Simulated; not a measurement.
# MoIr (100): surface energy and levels

Aim: for MoIr, compute energy, relaxation and work function or band edges of the (100) face.

Program: an electronic-structure code. Level of theory: DFT PBE, scalar-relativistic, plane waves, PAW. These are calculated values, not measurements.

2 further runs of the same task are left out: 1 that didn't finish, 1 set aside as unsound or not needed. Runs told in other sessions of the task aren't counted.

**1. The starting structure**

The structure is orthorhombic, space group Pmma (No. 51). The conventional cell has a = 4.456 Å, b = 2.773 Å, c = 4.843 Å, α = 90.00°, β = 90.00°, γ = 90.00°. Mo (site symmetry mm2) is surrounded by 8 Ir at 2.73 to 2.81 Å and 4 Mo at 2.77 Å. Around Ir (site symmetry mm2) lie 8 Mo at 2.73 to 2.81 Å and 4 Ir at 2.77 to 2.80 Å.

As a file:

```cif
data_structure
_symmetry_space_group_name_H-M 'Pmma'
_symmetry_Int_Tables_number 51
_cell_length_a 4.4558
_cell_length_b 2.7734
_cell_length_c 4.8430
_cell_angle_alpha 90.000
_cell_angle_beta 90.000
_cell_angle_gamma 90.000
_cell_volume 59.85
loop_
_atom_site_label
_atom_site_type_symbol
_atom_site_symmetry_multiplicity
_atom_site_Wyckoff_symbol
_atom_site_fract_x
_atom_site_fract_y
_atom_site_fract_z
_atom_site_occupancy
Mo1 Mo 2 e 0.25000 0.00000 0.17052 1
Ir1 Ir 2 f 0.25000 0.50000 0.67546 1
```

This cell was relaxed beforehand with the same method: volume 14.96 Å³/atom, gap on the mesh none (metal).

**2. The bulk in the cell of the plane**

File input.yaml:

```yaml
crystal:
  lattice:
    - [2.7733909877, 0.0, 0.0]
    - [0.0, 4.8429628192, 0.0]
    - [0.0, 0.0, 4.4557597287]
  atoms:
    - { symbol: Mo, position: [0.0, 0.8294766635, 0.25] }
    - { symbol: Mo, position: [0.0, 0.1705233365, 0.75] }
    - { symbol: Ir, position: [0.5, 0.3245394763, 0.25] }
    - { symbol: Ir, position: [0.5, 0.6754605237, 0.75] }
basis:
  ecutwfc: 420
kpoints:
  mp_grid: { grid: [12, 7, 8] }
hamiltonian:
  xc: pbe
scf:
  occupations: { method: gaussian, width: 0.1 }
output:
  forces: true
  stress: true
  eigenvalues: true
```

Launch:

```console
$ dft run input.yaml --threads 4 --pin off --max-ram 10240MiB --backend cpu --events-out ev --progress --plain --runs-dir out
```

Output (excerpt; [...] marks lines left out):

```text
[...]
SCF converged after 6 iterations
Free energy (F): -33784.011329 eV
[...]
E sigma→0 (E₀):  -33784.005513 eV
Entropy (-TS):   -0.011632 eV (-2.908 meV/atom)
Fermi energy:    22.763559 eV
[...]
--- Forces (eV/Å), atoms counted from 1 ---
  atom   1  Mo     0.00000000    -0.03305927     0.00000000
  atom   2  Mo     0.00000000     0.03305927    -0.00000000
  atom   3  Ir     0.00000000     0.02866554    -0.00000000
  atom   4  Ir     0.00000000    -0.02866554     0.00000000
[...]
--- Stress (GPa, compression-positive) ---
       -0.274903      -0.000000       0.000000
       -0.000000       0.086420      -0.000000
        0.000000      -0.000000       0.173556
  P = ⅓ Tr σ = -0.0050 GPa (-0.050 kbar)
--- Band table (eV; the first three rows and the last of 140) ---
[...]
```

Run time: 3.6 s. Hardware: 4 threads of Arm Neoverse V1, shared host; peak memory 0.52 GiB.

Bulk reference and slab share their plane, in-plane mesh and smearing. Its energy with the smearing taken to zero: -8446.0014 eV/atom.

**3. Cutting the (100) slab**

Planes are indexed in the bulk's conventional cell (Pmma (No. 51)), a = 4.456 Å, b = 2.773 Å, c = 4.843 Å, α = 90.00°, β = 90.00°, γ = 90.00°.

The slab is a (100) slab, 11.1 Å thick as cut, with 15 Å of vacuum; its outer planes are MoIr (top) and MoIr (bottom).

The slab as cut. Its planes from the bottom up:

```
plane  atoms per cell  height over the lowest (Å)
    1            MoIr                        0.00
    2            MoIr                        2.23
    3            MoIr                        4.46
    4            MoIr                        6.68
    5            MoIr                        8.91
    6            MoIr                       11.14
```

**4. The slab as cut, atoms at the bulk's places**

The cell repeats along c, and a dipole correction in the vacuum removes the field between the copies.

File input.yaml:

```yaml
crystal:
  lattice:
    - [2.7733909877, 0.0, 0.0]
    - [0.0, 4.8429628192, 0.0]
    - [0.0, 0.0, 26.1393993217]
  atoms:
    - { symbol: Mo, position: [0.0, 0.1705233365, 0.2869231962] }
    - { symbol: Ir, position: [0.5, 0.6754605237, 0.2869231962] }
    - { symbol: Mo, position: [0.0, 0.8294766635, 0.3721539177] }
    - { symbol: Ir, position: [0.5, 0.3245394763, 0.3721539177] }
    - { symbol: Mo, position: [0.0, 0.1705233365, 0.4573846392] }
    - { symbol: Ir, position: [0.5, 0.6754605237, 0.4573846392] }
    - { symbol: Mo, position: [0.0, 0.8294766635, 0.5426153608] }
    - { symbol: Ir, position: [0.5, 0.3245394763, 0.5426153608] }
    - { symbol: Mo, position: [0.0, 0.1705233365, 0.6278460823] }
    - { symbol: Ir, position: [0.5, 0.6754605237, 0.6278460823] }
    - { symbol: Mo, position: [0.0, 0.8294766635, 0.7130768038] }
    - { symbol: Ir, position: [0.5, 0.3245394763, 0.7130768038] }
basis:
  ecutwfc: 420
kpoints:
  mp_grid: { grid: [12, 7, 1] }
hamiltonian:
  xc: pbe
scf:
  occupations: { method: gaussian, width: 0.1 }
output:
  forces: true
  eigenvalues: true
efield:
  axis: 3
  dipole_correction: true
  ramp_width: 0.04
```

Launch:

```console
$ dft run input.yaml --threads 4 --pin off --max-ram 10240MiB --backend cpu --events-out ev --progress --plain --runs-dir out
```

Output:

```text
Warning: RAYON_NUM_THREADS=4 ignored (pool sized by the plan → 4); use --threads N
Engine: dft, aarch64-unknown-linux-gnu
Pseudopotentials: kind: paw
Pseudopotential: Mo, paw, valence charge 14, recommended cutoff 420 eV (normal), Mo.paw
Pseudopotential: Ir, paw, valence charge 17, recommended cutoff 420 eV (normal), Ir.paw
Functional definition: PBE
  parameter kappa = 0.804
  parameter beta = 0.06672455060314922
  exchange = pbe_x(kappa = kappa, mu = beta*pi^2/3)
  correlation = pbe_c(beta = beta)
Crystal: 12 atoms, lattice volume = 351.089 Å³
Basis set: ecut = 420 eV, 6895 PW (Γ), exchange–correlation on 40×72×360 points (8 copies of the dense FFT grid, shifted against one another)
Bands: 112, of which v1, the nominal top of the filled ones, is band 93 counted from 1 (92 counted from 0)
Symmetry: 2 space group operations
k-points: 28 of 84 (time reversal used)
Non-local potential: Mo, projectors of the file, l = 0: 3, l = 1: 2, l = 2: 2, l = 3: 1
Non-local potential: Ir, projectors of the file, l = 0: 3, l = 1: 2, l = 2: 2, l = 3: 1
PAW form: soft (Blöchl's): semilocal exchange-correlation on the pseudo side does not see the compensation charge
PAW one-centre angular grid: Mo, 590 points (default); XC on 64 Gauss nodes
PAW one-centre angular grid: Ir, 590 points (default); XC on 64 Gauss nodes
Initial density: superposition of atomic densities (neutral atoms: chi_scale 0, normalization atom), corrected by the library's trained network
Initial wavefunctions: pseudopotential atomic-orbital guess
Functional: x = pbe(κ = 0.804, μ = 0.2195149727645171), c = pbe(β = 0.06672455060314922)
SCF iter   1: F=—  HF=-101347.554103 eV  |F-HF|=—  |Δ(HF+E_count)|=         —  Δρ=7.71e-3  dr2=7.44e-1  ethr=1.77e-3  p=-0.000 e·Å  D=-2.82e-14 V/Å  ΔV_dip=0.00 eV  dr2_dipole=2.44e-7  V_vac-E_F(+/−)=5.15/5.15 eV  ⟨swp⟩=7.8  Hψ=13831  notcnv=0  defer=2
efield: sawtooth ramp at fractional position 0.9800 (placed from the atoms, in the widest stretch of the axis that holds none; the zero of the levels goes with the place), width 0.0400; the density the first Hamiltonian is built on has a dipole p = -0.000 e·Å; the dipole correction subtracts the counter field D = -2.82e-14 V/Å, which shifts the + side's vacuum level by +0.00 eV against the − side's; the planar-averaged density in the ramp window peaks in size at 1.7e-5 e/Å³
preconditioner: auto → LDOS  [metal: Δε(μ)=0.007 eV  Ē_g=4.813 eV  σ=0.100 eV  W_gap=0.04  n_scr=68 (ndim 8)  ℏωp=18.8 eV  f_vac=0.438  D(μ)=11.70/eV (n_scr^D=68)  β→1.0]
SCF iter   2: F=—  HF=-101347.535228 eV  |F-HF|=—  |Δ(HF+E_count)|=   1.89e-2  Δρ=3.54e-3  dr2=9.78e-2  ethr=4.00e-4  p=-0.000 e·Å  D=-1.34e-5 V/Å  ΔV_dip=0.00 eV  dr2_dipole=7.60e-7  V_vac-E_F(+/−)=4.97/4.97 eV  ⟨swp⟩=2.2  Hψ=4408  notcnv=0  defer=187
SCF iter   3: F=—  HF=-101347.527337 eV  |F-HF|=—  |Δ(HF+E_count)|=   7.89e-3  Δρ=1.52e-3  dr2=2.51e-2  ethr=5.26e-5  p=-0.000 e·Å  D=-5.38e-6 V/Å  ΔV_dip=0.00 eV  dr2_dipole=2.22e-7  V_vac-E_F(+/−)=4.97/4.97 eV  ⟨swp⟩=3.1  Hψ=6052  notcnv=0  defer=187
SCF iter   4: F=—  HF=-101347.523457 eV  |F-HF|=—  |Δ(HF+E_count)|=   3.88e-3  Δρ=5.13e-4  dr2=3.31e-3  ethr=1.35e-5  p=-0.000 e·Å  D=-4.08e-6 V/Å  ΔV_dip=0.00 eV  dr2_dipole=4.63e-8  V_vac-E_F(+/−)=4.93/4.93 eV  ⟨swp⟩=2.3  Hψ=4314  notcnv=0  defer=187
SCF iter   5: F=—  HF=-101347.523289 eV  |F-HF|=—  |Δ(HF+E_count)|=   1.68e-4  Δρ=1.36e-4  dr2=3.54e-4  ethr=1.78e-6  p=-0.000 e·Å  D=-2.52e-6 V/Å  ΔV_dip=0.00 eV  dr2_dipole=1.45e-9  V_vac-E_F(+/−)=4.91/4.91 eV  ⟨swp⟩=2.0  Hψ=4094  notcnv=0  defer=187
SCF iter   6: F=—  HF=-101347.523266 eV  |F-HF|=—  |Δ(HF+E_count)|=   2.34e-5  Δρ=5.80e-5  dr2=3.66e-5  ethr=1.90e-7  p=-0.000 e·Å  D=-1.48e-6 V/Å  ΔV_dip=0.00 eV  dr2_dipole=1.80e-10  V_vac-E_F(+/−)=4.89/4.89 eV  ⟨swp⟩=2.4  Hψ=4356  notcnv=0  defer=187
SCF iter   7: F=—  HF=-101347.523089 eV  |F-HF|=—  |Δ(HF+E_count)|=   1.77e-4  Δρ=2.64e-5  dr2=7.03e-6  ethr=1.97e-8  p=-0.000 e·Å  D=-6.07e-7 V/Å  ΔV_dip=0.00 eV  dr2_dipole=1.97e-10  V_vac-E_F(+/−)=4.88/4.88 eV  ⟨swp⟩=3.2  Hψ=5645  notcnv=0  defer=21
SCF iter   8: F=—  HF=-101347.523088 eV  |F-HF|=—  |Δ(HF+E_count)|=   4.05e-7  Δρ=1.15e-5  dr2=8.34e-7  ethr=3.78e-9  p=-0.000 e·Å  D=-2.99e-7 V/Å  ΔV_dip=0.00 eV  dr2_dipole=5.76e-11  V_vac-E_F(+/−)=4.88/4.88 eV  ⟨swp⟩=2.5  Hψ=4611  notcnv=0  defer=21
SCF iter   9: F=-101347.523089 eV  HF=-101347.523089 eV  |F-HF|=7.67e-8  |Δ(HF+E_count)|=   4.41e-7  Δρ=4.21e-6  dr2=8.68e-8  ethr=5.38e-11  p=-0.000 e·Å  D=-1.21e-7 V/Å  ΔV_dip=0.00 eV  dr2_dipole=2.06e-12  V_vac-E_F(+/−)=4.88/4.88 eV  ⟨swp⟩=10.8  Hψ=16536  notcnv=0
SCF 1 converged in 9 iterations: F = -101347.523089 eV  dr2 = 8.68e-8
SCF converged after 9 iterations
Free energy (F): -101347.523089 eV
Harris-Foulkes:  -101347.523089 eV  (|F-HF|=7.67e-8)
Internal energy: -101347.465894 eV  (E = F + TS)
E sigma→0 (E₀):  -101347.494491 eV
Entropy (-TS):   -0.057195 eV (-4.766 meV/atom)
Fermi energy:    9.344130 eV
Dipole field:    D = -0.000002 V/Å  (p = -0.000003 e·Å, saw-weighted, corrected)
Work function:   Φ+ = 4.8812 eV   Φ− = 4.8812 eV
Levels:          The Fermi level and band energies are counted from a zero that moves with the ramp; work functions are not
--- Per-component energies (eV) ---
  E_band       = -3399.265554
  E_kinetic    = 6364.608873
  E_local      = -258474.263300  (includes V_loc(G=0)·N_el)
  E_nonlocal   = 1292.483846
  E_hartree    = 126418.194793
  E_xc         = -2701.920860
  E_vxc        = -3165.268310  (∫ρ·V_xc dr)
  E_paw        = -74546.432349  (= ΣΔE_a)
  E_vpaw       = -2253.229985  (= ΣTr[D̂ρ^β])
  E_aug_tail   = 0.000599  (compensation charges beyond the density's cutoff)
  E_efield     = 0.000000  (sawtooth field / dipole correction)
  E_vefield    = 0.000000  (∫n·V_field dr)
  E_ewald      = 100299.862505
  E_smearing   = -0.057195  (= −TS)
  E_closure    = 0.000000  (closes the sum)
  Σ components = -101347.523089   (vs F -101347.523089, Δ=0.00e0)
--- Forces (eV/Å), atoms counted from 1 ---
  atom   1  Mo     0.00000000    -0.10032858     1.16804585
  atom   2  Ir     0.00000000     0.22150091     0.68326616
  atom   3  Mo     0.00000000    -0.09887027    -1.08243470
  atom   4  Ir     0.00000000    -0.05999519    -0.81058303
  atom   5  Mo     0.00000000    -0.00346853     0.28380163
  atom   6  Ir     0.00000000    -0.02214395    -0.06306672
  atom   7  Mo     0.00000000     0.00346862    -0.28380163
  atom   8  Ir     0.00000000     0.02214388     0.06306674
  atom   9  Mo     0.00000000     0.09887039     1.08243508
  atom  10  Ir     0.00000000     0.05999496     0.81058365
  atom  11  Mo     0.00000000     0.10032855    -1.16804592
  atom  12  Ir     0.00000000    -0.22150058    -0.68326618
  max |Σ_I F_I| component: 9.34e-7 eV/Å
--- Band table (eV; the first three rows and the last of 28) ---
  k-point 0: bands = ["-82.9763", "-82.9763", "-82.8627", "-82.8556", "-82.4887", "-82.4887", "-51.7040", "-51.7027", "-51.6357", "-51.6346", "-51.5940", "-51.5483", "-39.9039", "-39.9003", "-39.8503", "-39.8478", "-39.8091", "-39.6982", "-39.6942", "-39.6942", "-39.6860", "-39.6625", "-39.5902", "-39.5769", "-39.3963", "-39.3963", "-39.3288", "-39.3288", "-39.1843", "-39.1843", "-25.9646", "-25.9556", "-25.9441", "-25.9296", "-25.8440", "-25.7486", "-25.7484", "-25.5864", "-25.5578", "-25.5020", "-25.4841", "-25.4282", "-25.3448", "-25.3444", "-25.2312", "-25.2037", "-25.2024", "-25.1936", "0.7386", "1.3972", "2.2330", "2.6749", "2.9263", "2.9844", "3.4483", "3.5665", "3.5673", "3.6951", "3.9247", "4.1411", "4.5697", "4.9093", "4.9364", "5.2126", "5.9508", "6.7392", "6.7516", "6.8226", "6.8661", "6.9108", "6.9230", "6.9360", "7.0554", "7.1470", "7.2020", "7.2300", "7.3228", "7.4645", "7.5784", "7.6531", "7.6792", "7.7450", "7.8259", "7.8699", "8.0049", "8.2468", "8.3315", "8.3864", "8.6806", "8.9240", "8.9727", "8.9897", "9.2497", "9.3034", "9.6222", "9.9194", "10.1672", "10.3451", "10.4895", "10.7572", "11.1243", "11.1862", "11.2866", "11.3430", "11.4548", "11.6373", "11.6486", "11.8578", "12.0620", "12.1703", "12.1759", "12.2156"]
  k-point 1: bands = ["-82.9763", "-82.9763", "-82.8627", "-82.8556", "-82.4887", "-82.4887", "-51.7041", "-51.7029", "-51.6358", "-51.6347", "-51.5941", "-51.5485", "-39.9034", "-39.8999", "-39.8492", "-39.8466", "-39.8080", "-39.6979", "-39.6942", "-39.6941", "-39.6855", "-39.6624", "-39.5901", "-39.5770", "-39.3952", "-39.3952", "-39.3288", "-39.3288", "-39.1843", "-39.1843", "-25.9676", "-25.9567", "-25.9493", "-25.9345", "-25.8471", "-25.7508", "-25.7506", "-25.5922", "-25.5597", "-25.5021", "-25.4822", "-25.4276", "-25.3452", "-25.3448", "-25.2317", "-25.2040", "-25.2026", "-25.1937", "0.9157", "1.5628", "2.3776", "2.7812", "3.0399", "3.1085", "3.5240", "3.6769", "3.6959", "3.8096", "4.0357", "4.1981", "4.6395", "4.9490", "4.9952", "5.2438", "5.9227", "6.6089", "6.6522", "6.7509", "6.8741", "6.8997", "6.9777", "7.0224", "7.0857", "7.1512", "7.1733", "7.2656", "7.2835", "7.3552", "7.6574", "7.6662", "7.6983", "7.7843", "7.8291", "7.8526", "7.9742", "8.2499", "8.2637", "8.3488", "8.4708", "8.6638", "8.8989", "8.9297", "8.9780", "9.1578", "9.2687", "9.5528", "9.8680", "10.0367", "10.4339", "10.5554", "11.0621", "11.2722", "11.3041", "11.3211", "11.3867", "11.5534", "11.7941", "11.8243", "11.8951", "11.9931", "12.0021", "12.2346"]
  k-point 2: bands = ["-82.9763", "-82.9763", "-82.8627", "-82.8556", "-82.4887", "-82.4887", "-51.7045", "-51.7033", "-51.6362", "-51.6351", "-51.5946", "-51.5490", "-39.9023", "-39.8989", "-39.8468", "-39.8439", "-39.8056", "-39.6972", "-39.6941", "-39.6940", "-39.6844", "-39.6620", "-39.5898", "-39.5771", "-39.3927", "-39.3927", "-39.3288", "-39.3288", "-39.1843", "-39.1843", "-25.9744", "-25.9620", "-25.9579", "-25.9456", "-25.8541", "-25.7557", "-25.7555", "-25.6048", "-25.5637", "-25.5019", "-25.4788", "-25.4265", "-25.3461", "-25.3457", "-25.2326", "-25.2047", "-25.2032", "-25.1940", "1.3994", "1.9991", "2.7234", "2.9823", "3.2976", "3.3806", "3.7548", "3.9741", "4.0014", "4.1523", "4.3146", "4.4185", "4.8217", "5.0147", "5.1697", "5.3539", "5.7826", "6.2341", "6.3476", "6.5146", "6.7238", "6.7827", "7.0106", "7.0580", "7.1491", "7.2562", "7.2783", "7.2956", "7.4002", "7.4180", "7.5008", "7.5970", "7.6432", "7.7682", "7.8538", "7.9706", "7.9962", "8.0503", "8.0845", "8.1269", "8.3105", "8.3341", "8.3801", "8.5947", "8.6343", "8.8598", "8.9426", "9.0617", "9.1357", "9.4127", "10.0288", "10.4734", "10.6725", "10.7341", "10.9135", "10.9379", "11.1639", "11.2300", "11.2558", "11.4436", "11.5157", "11.5586", "11.7334", "11.8181"]
  k-point 27: bands = ["-82.9600", "-82.9600", "-82.8463", "-82.8393", "-82.4725", "-82.4725", "-51.6090", "-51.6076", "-51.5433", "-51.5424", "-51.4991", "-51.4555", "-40.0293", "-40.0291", "-39.9274", "-39.9095", "-39.8678", "-39.8667", "-39.8178", "-39.8113", "-39.7702", "-39.6678", "-39.6505", "-39.6302", "-39.5166", "-39.5166", "-39.3609", "-39.3609", "-39.2973", "-39.2973", "-26.1620", "-26.1582", "-26.0451", "-26.0010", "-26.0006", "-25.9984", "-25.8649", "-25.8643", "-25.8478", "-25.8407", "-25.7520", "-25.6621", "-25.6601", "-25.5112", "-25.4784", "-25.4188", "-25.3911", "-25.3489", "3.0772", "3.0973", "3.3755", "3.3877", "3.4927", "3.5063", "3.5773", "3.6677", "3.8534", "3.8801", "4.0296", "4.3274", "4.6929", "4.8035", "5.0037", "5.0384", "5.0929", "5.1523", "5.2289", "5.3569", "5.8710", "5.9165", "6.2812", "6.3977", "7.0128", "7.2776", "7.5799", "7.6421", "7.9215", "8.0103", "8.1132", "8.3940", "8.5784", "8.8654", "9.0367", "9.0587", "9.3173", "9.3735", "9.7409", "10.1403", "10.2696", "10.3346", "10.4552", "10.5837", "10.9200", "10.9640", "10.9711", "11.1031", "11.1700", "11.4244", "11.5127", "11.5409", "11.7733", "11.7890", "12.0990", "12.1685", "12.2545", "12.4806", "12.5057", "12.6373", "12.7977", "12.9245", "13.1504", "13.2176"]
```

Wall time 40 s (4 threads of Arm Neoverse V1, shared host); peak memory 1.5 GiB.

This gives work function 4.88 eV.

Plane-averaged electrostatic potential energy of an electron across the slab, counted from the Fermi level:

(z (Å), V (eV)): (1.74, 4.88), (2.32, 4.88), (2.61, 4.88), (3.19, 4.88), (3.49, 4.88), (4.07, 4.87), (4.65, 4.83), (4.94, 4.77), (5.52, 4.42), (5.81, 3.93), (6.39, 0.76), (6.97, -13.34), (7.26, -21.18), (7.84, -18.93), (8.13, -10.14), (8.71, -1.93), (9.00, -7.56), (9.58, -23.08), (10.17, -16.57), (10.46, -7.47), (11.04, -3.10), (11.33, -10.44), (11.91, -23.73), (12.49, -13.47), (12.78, -4.87), (13.36, -4.87), (13.65, -13.47), (14.23, -23.73), (14.81, -10.44), (15.10, -3.10), (15.68, -7.47), (15.97, -16.57), (16.55, -23.08), (17.14, -7.56), (17.43, -1.93), (18.01, -10.14), (18.30, -18.93), (18.88, -21.18), (19.17, -13.34), (19.75, 0.76), (20.33, 3.93), (20.62, 4.42), (21.20, 4.77), (21.49, 4.83), (22.07, 4.87), (22.65, 4.88), (22.94, 4.88), (23.53, 4.88), (23.82, 4.88), (24.40, 4.88)

(Continued in part 2 of 2.)
